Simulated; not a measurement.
**TaP: equation of state with PBEsol**

Crystal: TaP.

```xyz
4
Lattice="-1.6625 1.6625 5.7007 1.6625 -1.6625 5.7007 1.6625 1.6625 -5.7007" Properties=species:S:1:pos:R:3 pbc="T T T"
Ta    0.0000    0.0000    8.5463
Ta    1.6625    0.0000    5.6960
P     0.0000    0.0000    1.8974
P     0.0000    1.6625    4.7477
```

The cell is a database's computed one.

* Program: an electronic-structure code
* Task: equation of state
* Functional: PBEsol
* Potentials or basis: built-in PAW
* Cutoff: 420 eV
* Density cutoff: 1680 eV
* k mesh: 11 × 11 × 11
* Occupations: fermi-dirac, width 0.05 eV
* Spin: no spin polarisation

```json
{
  "Equilibrium volume": "15.45 Å³/atom",
  "Bulk modulus at fixed shape and positions": "221 GPa",
  "Pressure derivative of the bulk modulus": "4.3"
}
```

Energy against volume, from the lowest point:
```
volume (Å³/atom)  energy (meV/atom)
          14.811              19.72
          15.126               4.90
          15.441               0.00
          15.756               4.02
          16.071              16.05
          16.386              35.27
          16.702              60.97
```

All runs of the series together: 3.2 min on 2 threads of Intel(R) Xeon(R) Processor @ 2.50GHz (Skylake/Cascade Lake), with other jobs on the host.

Caveat: the cell was scaled at fixed shape and fractional positions, which overstates the stiffness of a crystal with free parameters, most of all of layers and chains. Spin-orbit coupling is left out, which matters for the levels of Ta.
